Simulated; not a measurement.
# SrFeO3, perovskite type: two electronic states of one cell

An SCF can end in more than one state. Here SrFeO3, perovskite type, a known structure type filled with other elements, at an estimated volume, is run from each state found earlier: which lies lowest, and what else changes?

Program: an electronic-structure code. Level of theory: DFT, PBE, with U_eff = 1.65 eV on Fe d, plane waves, PAW. These are calculated values, not measurements.

**Experimental background.**

The Fe–O distance at room temperature is 1.9255 ± 0.0005 Å, an earlier diffraction result quoted in [1]; it is half the cubic cell edge. Thermal expansion and zero-point motion lengthen it slightly relative to a static calculation, by more than the quoted uncertainty. Infrared and Raman spectra of an oxygen-annealed crystal give no sign of a structural transition on cooling [3], so the cubic cell also serves for the magnetic ground state.

That state is an incommensurate helix with k = (0.129, 0.129, 0.129) at low temperature, from neutron diffraction on a stoichiometric crystal [1]. Iron neighbours along a cube edge are thus turned by roughly 46°, which a collinear cell cannot reproduce. The ordered moment is 2.960 ± 0.012 μB at 2 K [1]. A 14 nm film under 0.5% tensile strain on LSAT has q = 0.356 Å⁻¹ by resonant soft x-ray diffraction [5], against an earlier bulk value of 0.367 Å⁻¹ quoted there [5].

The Néel temperature is 133 ± 1 K from magnetic Bragg intensity [1], and 134 K in earlier work quoted in [2]. A susceptibility maximum at 1 T gives 130 K [3], and a power-law fit to the Mössbauer hyperfine field gives 126.9 K [3]. The criteria differ; the Mössbauer sample contained about 0.01 oxygen vacancies per formula unit [3].

Mössbauer spectra of fully oxygenated powder give a hyperfine field of 327 ± 1 kOe at 5 K [2]. The isomer shift relative to α-Fe is 0.154 ± 0.001 mm/s at 5 K and 0.059 ± 0.001 mm/s at 293 K [2]. The second-order Doppler effect accounts for most of this fall, so the 5 K value is the better match for a calculated electron density.

The three infrared-active modes lie at 172, 249 and 559 cm⁻¹ in a crystal at room temperature, by ellipsometry [3]. Reflectance of an 18 nm film on SrTiO₃ gives 214, 294 and 578 cm⁻¹ [4]. The film contains some brownmillerite and is doubtful as a test of the ideal crystal; the bulk set is preferable.

Sources

[1] "Neutron diffraction study of spin and charge ordering in SrFeO(3-delta)" (2012, arXiv:1207.0921)
[2] "Magnetic phase diagram of cubic perovskites SrMn_1-xFe_xO_3" (2003, arXiv:cond-mat/0302214)
[3] "Magnetoresistance Effects in SrFeO(3-x): Dependence on Phase Composition and Relation to Magnetic and Charge Order" (2005, arXiv:cond-mat/0512510)
[4] "Oxygen vacancy-induced structural evolution of SrFeO$_{3-x}$ epitaxial thin film from brownmillerite to perovskite" (2018, arXiv:1808.06076)
[5] "Itinerancy-dependent non-collinear spin textures in SrFeO3, CaFeO3, and CaFeO3/SrFeO3 heterostructures probed via resonant x-ray scattering" (2019, arXiv:1906.09998)

This is context; the session makes no direct comparison.

## (1) Geometry

Symmetry: Pm-3m, No. 221, cubic system. Conventional cell: a = 3.840 Å, b = 3.840 Å, c = 3.840 Å, α = 90.00°, β = 90.00°, γ = 90.00°. Fe (site symmetry m-3m) is surrounded by 6 O at 1.92 Å. Around O (site symmetry 4/mmm) lie 2 Fe at 1.92 Å and 4 Sr at 2.72 Å. Around Sr (site symmetry m-3m) lie 12 O at 2.72 Å.

Coordinates:

```cif
data_structure
_symmetry_space_group_name_H-M 'P 1'
_symmetry_Int_Tables_number 1
_cell_length_a 3.8398
_cell_length_b 3.8398
_cell_length_c 7.6796
_cell_angle_alpha 90.000
_cell_angle_beta 90.000
_cell_angle_gamma 90.000
_cell_volume 113.23
loop_
_atom_site_label
_atom_site_type_symbol
_atom_site_fract_x
_atom_site_fract_y
_atom_site_fract_z
_atom_site_occupancy
Fe1 Fe 0.00000 0.00000 0.00000 1
Fe2 Fe 0.00000 0.00000 0.50000 1
O1 O 0.50000 0.00000 0.00000 1
O2 O 0.50000 0.00000 0.50000 1
O3 O 0.00000 0.50000 0.00000 1
O4 O 0.00000 0.50000 0.50000 1
O5 O 0.00000 0.00000 0.25000 1
O6 O 0.00000 0.00000 0.75000 1
Sr1 Sr 0.50000 0.50000 0.25000 1
Sr2 Sr 0.50000 0.50000 0.75000 1
```

The states: A, Fe1 up, Fe2 down (collinear spin); B, Fe1 up, Fe2 up (collinear spin). Each run reads its own saved solution as saved_state.

## (2) State A: the run

File input.yaml:

```yaml
crystal:
  lattice:
    - [3.83980297, 0.0, 0.0]
    - [0.0, 3.83980297, 0.0]
    - [0.0, 0.0, 7.67960593]
  atoms:
    - { symbol: Fe, position: [0.0, 0.0, 0.0], spin: 4.0 }
    - { symbol: Fe, position: [0.0, 0.0, 0.5], spin: -4.0 }
    - { symbol: O, position: [0.5, 0.0, 0.0] }
    - { symbol: O, position: [0.5, 0.0, 0.5] }
    - { symbol: O, position: [0.0, 0.5, 0.0] }
    - { symbol: O, position: [0.0, 0.5, 0.5] }
    - { symbol: O, position: [0.0, 0.0, 0.25] }
    - { symbol: O, position: [0.0, 0.0, 0.75] }
    - { symbol: Sr, position: [0.5, 0.5, 0.25] }
    - { symbol: Sr, position: [0.5, 0.5, 0.75] }
kpoints:
  mp_grid: { grid: [6, 6, 3], shift: [0, 0, 0] }
magnetization:
  spin_polarized: true
scf:
  occupations: { method: fermi_dirac }
  lower_state_search: "off"
  max_iter: 200
hamiltonian:
  pseudopotentials: { kind: paw }
  xc: pbe
  hubbard:
    sites: [{ species: Fe, l: d, u_eff: 1.65 }]
    projectors: all-electron-ortho-atomic
basis:
  ecutwfc: 420
  fft_grid_basis: typed
output:
  forces: true
  stress: true
  eigenvalues: true
  bader: true
  populations: true
  elf: true
  write_potential: true
  volumetric_format: npy
  dos:
    e_range: [-12, 8]
    de: 0.05
    projected: { site_lists: { Fe: [Fe], O: [O], Sr: [Sr] } }
  write_density: true
checkpoint:
  read: saved_state
```

Run with:

```bash
$ dft run input.yaml --threads 2 --pin off --max-ram 5120MiB --backend cpu --events-out ev --progress --plain --runs-dir out
```

Output, cut to the lines that bear on the results:

```text
Warning: checkpoint.read: basis.xc_grid differs: saved 1, current 2 (points along each axis for each point of the dense box; where the key is left out runs that use forces, runs that use the stress, dielectric runs by a finite field, finite-displacement phonons, runs of [...]
Warning: RAYON_NUM_THREADS=2 ignored (pool sized by the plan → 2); use --threads N
Fe: projections on atomic orbitals take those of the free atom [Ne] 3s2 3p6 3d6 4s2, of charge +0.00 (hamiltonian.pseudopotentials.projection_atoms); the dataset's partial waves leave at most 1.1e-6 of an orbital's norm unspanned inside its sphere
O: projections on atomic orbitals take those of the free atom [He] 2s2 2p4, of charge +0.00 (hamiltonian.pseudopotentials.projection_atoms); the dataset's partial waves leave at most 1.9e-8 of an orbital's norm unspanned inside its sphere
Sr: projections on atomic orbitals take those of the free atom [Ar 3d10] 4s2 4p6 5s2, of charge +0.00 (hamiltonian.pseudopotentials.projection_atoms); the dataset's partial waves leave at most 2.8e-6 of an orbital's norm unspanned inside its sphere
[...]
Pseudopotentials: kind: paw
Pseudopotential: Fe, paw, valence charge 16, recommended cutoff 420 eV (normal), Fe.paw
Pseudopotential: O, paw, valence charge 6, recommended cutoff 420 eV (normal), O.paw
Pseudopotential: Sr, paw, valence charge 10, recommended cutoff 420 eV (normal), Sr.paw
Functional definition: PBE
[...]
Crystal: 10 atoms, lattice volume = 113.229 Å³
[...]
  atom   1  Fe    -0.00000000     0.00000000     0.00000000
  atom   2  Fe    -0.00000000    -0.00000000     0.00000000
  atom   3  O      0.00000000    -0.00000000     0.00000000
  atom   4  O     -0.00000000     0.00000000     0.00000000
  atom   5  O      0.00000000     0.00000000     0.00000000
  atom   6  O      0.00000000    -0.00000000     0.00000000
  atom   7  O      0.00000000     0.00000000     0.00002239
  atom   8  O      0.00000000     0.00000000    -0.00002239
[...]
--- Stress (GPa, compression-positive) ---
        3.879277       0.000000       0.000000
        0.000000       3.879277       0.000000
        0.000000       0.000000       3.031867
  P = ⅓ Tr σ = 3.5968 GPa (35.968 kbar)
--- Band table (eV; the first three rows and the last of 40) ---
[...]
Occupation matrices written to <dir>
--- Löwdin populations: 10 sites ---
  site symbol       q [e]    m [muB]
     0     Fe     14.6269     3.1353
     1     Fe     14.6269    -3.1353
     2      O      6.9122     0.2031
     3      O      6.9122    -0.2030
     4      O      6.9122     0.2031
     5      O      6.9122    -0.2030
     6      O      6.9012     0.0000
     7      O      6.9012     0.0000
     8     Sr      8.2903     0.0000
     9     Sr      8.2903     0.0000
  spilling = 0.008119 (of n_electrons = 88.000000)
--- Bader charges: 10 sites ---
  site symbol  charge [e]  shift [e]    m [muB]
     0     Fe      1.7925     0.0039     3.2725
     1     Fe      1.7925     0.0039    -3.2725
     2      O     -1.1326     0.0013     0.1623
     3      O     -1.1326     0.0013    -0.1623
     4      O     -1.1326     0.0013     0.1623
     5      O     -1.1326     0.0013    -0.1623
     6      O     -1.1225     0.0013     0.0000
     7      O     -1.1225     0.0013     0.0000
     8     Sr      1.5953     0.0000     0.0000
     9     Sr      1.5953     0.0000     0.0000
  estimated error of the sums over rays = 5.0e-4 e
```

Run time: 42 s. Hardware: 2 threads of an Arm CPU, shared host; peak memory 0.65 GiB.

## (3) State A: levels and charges

States per cell by energy window, from dos.tsv and pdos.tsv (tetrahedra; eV from the Fermi level):

| from | to | total | up | down | Fe d | O p |
| --- | --- | --- | --- | --- | --- | --- |
| -7.0 | -6.0 | 5.03 | 2.51 | 2.51 | 2.41 | 2.28 |
| -6.0 | -5.0 | 7.54 | 3.77 | 3.77 | 4.40 | 2.85 |
| -5.0 | -4.0 | 6.02 | 3.01 | 3.01 | 1.19 | 4.54 |
| -4.0 | -3.0 | 3.85 | 1.93 | 1.93 | 0.95 | 2.67 |
| -3.0 | -2.0 | 7.08 | 3.54 | 3.54 | 1.22 | 5.41 |
| -2.0 | -1.0 | 10.95 | 5.47 | 5.47 | 1.16 | 9.38 |
| -1.0 | 0.0 | 3.43 | 1.71 | 1.71 | 0.49 | 2.81 |
| 0.0 | 1.0 | 3.31 | 1.66 | 1.66 | 2.04 | 1.15 |
| 1.0 | 2.0 | 5.54 | 2.77 | 2.77 | 3.80 | 1.56 |
| 2.0 | 3.0 | 1.41 | 0.71 | 0.71 | 0.82 | 0.50 |
| 3.0 | 4.0 | 1.61 | 0.80 | 0.80 | 0.85 | 0.69 |
| 4.0 | 5.0 | 0.22 | 0.11 | 0.11 | 0.12 | 0.10 |

Gathered by element (positive charge: electrons given up): Löwdin charges also hold the electrons that the projection spills.

| element | atoms | Bader charge (e) | Bader volume (Å³) | Löwdin charge (e) | Bader moment, size (μB) |
| --- | --- | --- | --- | --- | --- |
| Fe | 2 | +1.79 | 6.9 | +1.38 | 3.27 |
| O | 6 | -1.13 to -1.12 | 11.5 to 11.6 | -0.91 to -0.90 | 0.00 to 0.16 |
| Sr | 2 | +1.60 | 15.1 | +1.71 | 0.00 |

The Löwdin projection spills 0.8 % of the electrons and depends on the orbitals chosen; where it disagrees with Bader's partition, neither is an observable.

Occupation eigenvalues of the Hubbard shells:

| atom | shell | spin | eigenvalues |
| --- | --- | --- | --- |
| Fe1 | d | up | 0.81 0.81 0.99 0.99 1.00 |
| Fe1 | d | down | 0.23 0.23 0.26 0.32 0.38 |
| Fe2 | d | up | 0.23 0.23 0.26 0.32 0.38 |
| Fe2 | d | down | 0.81 0.81 0.99 0.99 1.00 |

The main site moments: Fe1 up, Fe2 down.

## (4) State B: the run

input.yaml, as its differences from that of step 2:

```diff
@@ -7,3 +7,3 @@
     - { symbol: Fe, position: [0.0, 0.0, 0.0], spin: 4.0 }
-    - { symbol: Fe, position: [0.0, 0.0, 0.5], spin: -4.0 }
+    - { symbol: Fe, position: [0.0, 0.0, 0.5], spin: 4.0 }
     - { symbol: O, position: [0.5, 0.0, 0.0] }
@@ -16,4 +16,16 @@
     - { symbol: Sr, position: [0.5, 0.5, 0.75] }
+  symmetry: { detect: false, time_reversal: true }
 kpoints:
   mp_grid: { grid: [6, 6, 3], shift: [0, 0, 0] }
+  band_path:
+    path:
+      - [0.0, 0.0, 0.0]
+      - [0.0, 0.5, 0.0]
+      - [0.5, 0.5, 0.0]
+      - [0.0, 0.0, 0.0]
+      - [0.5, 0.5, 1.0]
+      - [0.0, 0.5, 0.0]
+      - [0.5, 0.5, 1.0]
+      - [0.5, 0.5, 0.0]
+    npoints: 10
 magnetization:
```

Run with:

```bash
$ dft run input.yaml --threads 2 --pin off --max-ram 5120MiB --backend cpu --events-out ev --progress --plain --runs-dir out
```

Output, cut to the lines that bear on the results:

```text
Warning: checkpoint.read: basis.xc_grid differs: saved 1, current 2 (points along each axis for each point of the dense box; where the key is left out runs that use forces, runs that use the stress, dielectric runs by a finite field, finite-displacement phonons, runs of [...]
Warning: RAYON_NUM_THREADS=2 ignored (pool sized by the plan → 2); use --threads N
Fe: projections on atomic orbitals take those of the free atom [Ne] 3s2 3p6 3d6 4s2, of charge +0.00 (hamiltonian.pseudopotentials.projection_atoms); the dataset's partial waves leave at most 1.1e-6 of an orbital's norm unspanned inside its sphere
O: projections on atomic orbitals take those of the free atom [He] 2s2 2p4, of charge +0.00 (hamiltonian.pseudopotentials.projection_atoms); the dataset's partial waves leave at most 1.9e-8 of an orbital's norm unspanned inside its sphere
[...]
  P = ⅓ Tr σ = 3.5844 GPa (35.844 kbar)
--- Band table (eV; the first three rows and the last of 112) ---
[...]
Occupation matrices written to <dir>
--- Löwdin populations: 10 sites ---
  site symbol       q [e]    m [muB]
     0     Fe     14.6246     3.1672
     1     Fe     14.6246     3.1672
     2      O      6.9091     0.2202
     3      O      6.9091     0.2202
     4      O      6.9091     0.2202
     5      O      6.9091     0.2202
     6      O      6.9091     0.2202
     7      O      6.9091     0.2202
     8     Sr      8.2904     0.0132
     9     Sr      8.2904     0.0132
  spilling = 0.008130 (of n_electrons = 88.000000)
--- Bader charges: 10 sites ---
  site symbol  charge [e]  shift [e]    m [muB]
     0     Fe      1.7951     0.0039     3.3129
     1     Fe      1.7951     0.0039     3.3129
     2      O     -1.1302     0.0013     0.1798
     3      O     -1.1302     0.0013     0.1798
     4      O     -1.1302     0.0013     0.1798
     5      O     -1.1302     0.0013     0.1798
     6      O     -1.1302     0.0013     0.1798
     7      O     -1.1302     0.0013     0.1798
     8     Sr      1.5954     0.0000     0.0172
     9     Sr      1.5954     0.0000     0.0172
  estimated error of the sums over rays = 4.8e-4 e
```

Wall time 2.3 min (2 threads of an Arm CPU, shared host); peak memory 1.2 GiB.

## (5) State B: levels and charges

Counts of states in windows (eV from the Fermi level; tetrahedra), total and projected:

| from | to | total | up | down | Fe d | O p |
| --- | --- | --- | --- | --- | --- | --- |
| -7.0 | -6.0 | 4.27 | 3.96 | 0.31 | 2.16 | 1.85 |
| -6.0 | -5.0 | 7.53 | 6.01 | 1.52 | 4.31 | 2.88 |
| -5.0 | -4.0 | 6.83 | 1.84 | 4.99 | 1.62 | 4.88 |
| -4.0 | -3.0 | 3.18 | 0.22 | 2.95 | 0.70 | 2.31 |
| -3.0 | -2.0 | 6.92 | 4.74 | 2.19 | 1.34 | 5.09 |
| -2.0 | -1.0 | 11.71 | 7.10 | 4.62 | 1.29 | 9.96 |
| -1.0 | 0.0 | 3.39 | 1.95 | 1.45 | 0.32 | 2.97 |
| 0.0 | 1.0 | 2.68 | 0.89 | 1.79 | 1.70 | 0.88 |
| 1.0 | 2.0 | 6.44 | 1.05 | 5.38 | 4.28 | 1.91 |
| 2.0 | 3.0 | 1.31 | 0.24 | 1.07 | 0.76 | 0.46 |
| 3.0 | 4.0 | 1.12 | 0.00 | 1.12 | 0.63 | 0.43 |
| 4.0 | 5.0 | 0.62 | 0.00 | 0.62 | 0.32 | 0.28 |

By element, from the tables in the log (a charge is positive for electrons lost): Löwdin charges also hold the electrons that the projection spills.

| element | atoms | Bader charge (e) | Bader volume (Å³) | Löwdin charge (e) | Bader moment, size (μB) |
| --- | --- | --- | --- | --- | --- |
| Fe | 2 | +1.80 | 6.9 | +1.38 | 3.31 |
| O | 6 | -1.13 | 11.6 | -0.91 | 0.18 |
| Sr | 2 | +1.60 | 15.1 | +1.71 | 0.02 |

The Löwdin projection spills 0.8 % of the electrons and depends on the orbitals chosen; where it disagrees with Bader's partition, neither is an observable.

Eigenvalues of the corrected shells' occupation matrices:

| atom | shell | spin | eigenvalues |
| --- | --- | --- | --- |
| Fe1 | d | up | 0.81 0.81 1.00 1.00 1.00 |
| Fe1 | d | down | 0.25 0.25 0.25 0.32 0.32 |
| Fe2 | d | up | 0.81 0.81 1.00 1.00 1.00 |
| Fe2 | d | down | 0.25 0.25 0.25 0.32 0.32 |

The main site moments: Fe1 up, Fe2 up.

## (6) The states side by side

| state | free energy (meV/atom) | largest site moment (μB) | size of the net moment (μB/cell) | gap (eV) | pressure (GPa) | largest force (eV/Å) | SCF cycles |
| --- | --- | --- | --- | --- | --- | --- | --- |
| A | 7.9 | 3.04 | 0.00 | metal | 3.6 | 0.00 | 11 |
| B | 0.0 | 3.08 | 7.74 | metal | 3.6 | 0.00 | 13 |

What this shows: State B lies lowest, 7.9 meV per atom under state A. Every run converged, so convergence alone does not show that a state is the lowest.
